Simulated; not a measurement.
LiPdH: how the energy converges with the cutoff

LiPdH, P1, a = 2.799 Å, b = 2.760 Å, c = 3.909 Å, α, β, γ = 90.4°, 91.0°, 89.9°. The program: PBE, PAW, cutoff varied, Γ-centred 10×10×8 mesh on 3 atoms, Gaussian smearing 0.10 eV; no spin polarisation. Single points at one geometry with displaced atoms, the cutoff alone changed; ΔE is the energy at zero smearing over the run at 600 eV. The runs up to 350 eV lie under the cutoff recommended for these PAW datasets.

| cutoff (eV) | ΔE (meV/atom) |
| --- | --- |
| 200 | 4098.69 |
| 250 | 630.10 |
| 300 | ? |
| 350 | 7.49 |
| 420 | 1.78 |

Assume ΔE falls exponentially with the cutoff, fit y = ln ΔE against x, the cutoff in eV, to the other rows, and predict the missing value.

y = 8.318, 6.446, 2.014, 0.577. Means x = 305.0, y = 4.3387; Σ(Δx)² = 29300, ΣΔxΔy = -1071; the slope is their ratio. y = 15.49 − 0.03655 x, a factor of ten per 63 eV. At 300 eV this gives ΔE = 92.30 meV/atom. The run gave 76.86, a ratio of 1.20. Between neighbouring rows the decay runs from a factor of ten per 49 eV to one per 112 eV, so one exponential is only a rough guide. The fast fall gives way to a slow tail.

Run times: 6 of the runs behind this (PBE single point; inputs of 3 atoms) took 4.2 to 12 s of wall time each (median 6 s), on 2 threads (processor not recorded). The program was a development build.
